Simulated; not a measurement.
# A run on TiCo$_{3}$ that went wrong

Someone meant to compute TiCo$_{3}$ with PBE, plane waves and PAW and wrote this input.

```yaml
crystal:
  lattice:
    - [3.614, 0.0, 0.0]
    - [0.0, 3.614, 0.0]
    - [0.0, 0.0, 3.614]
  atoms:
    - { symbol: Ti, position: [0.0, 0.0, 0.0], spin: -0.44 }
    - { symbol: Co, position: [0.0, 0.5, 0.5], spin: 1.23 }
    - { symbol: Co, position: [0.5, 0.0, 0.5], spin: 1.23 }
    - { symbol: Co, position: [0.5, 0.5, 0.0], spin: 1.23 }
basis:
  ecutwfc: 420
kpoints:
  mp_grid: { grid: [12, 12, 12] }
hamiltonian:
  xc: pbe
scf:
  occupations: { method: gaussian, width: 0.1 }
  n_extra_bands: 0
output:
  forces: true
  stress: true
  eigenvalues: true
  populations: true
magnetization:
  spin_polarized: true
```

Command:

```bash
dft run input.yaml --threads 1 --pin off --max-ram 2560MiB --backend cpu --events-out ev --progress --plain --runs-dir out
```

The program printed:

```text
Error: inconsistent input (scf.n_extra_bands): n_bands = 32 cannot host the net starting moment |Σ_I m_I| = 3.2500 μB: with N_el = 63 the majority spin channel must hold (N_el + |M|)/2 = 33.1250 electrons at no more than one per band — at least 34 bands (32 bands cap the reachable moment at 2·n_bands − N_el = 1.0000 μB); raise scf.n_extra_bands until at least 34 bands are solved (omitted, it auto-derives to 41)
```

Question: Which fault does the input hold?
A. An unconverged density accepted at the iteration limit
B. An atom left out of the cell, with fixed occupations
C. Too few bands for the starting moment
D. A Hubbard U on a shell that the atom lacks
E. An atom listed twice

Answer: C. The majority spin channel needs (N + |M|)/2 bands for N electrons and a moment M. The cure is more bands.

Fix (which also takes the starting moments of the reference run):

```diff
 crystal:
   atoms:
-    - { symbol: Ti, position: [0.0, 0.0, 0.0], spin: -0.44 }
-    - { symbol: Co, position: [0.0, 0.5, 0.5], spin: 1.23 }
-    - { symbol: Co, position: [0.5, 0.0, 0.5], spin: 1.23 }
-    - { symbol: Co, position: [0.5, 0.5, 0.0], spin: 1.23 }
+    - { symbol: Ti, position: [0.0, 0.0, 0.0], spin: -0.43 }
+    - { symbol: Co, position: [0.0, 0.5, 0.5], spin: 1.24 }
+    - { symbol: Co, position: [0.5, 0.0, 0.5], spin: 1.24 }
+    - { symbol: Co, position: [0.5, 0.5, 0.0], spin: 1.24 }
 scf:
-  n_extra_bands: 0
```

The mended run converges, with a pressure of -1.49 GPa, no gap.

Time of the mended run: 71 s on 1 thread of Intel(R) Xeon(R) Processor @ 2.50GHz (Skylake/Cascade Lake), with other jobs on the host, peak memory 0.61 GiB.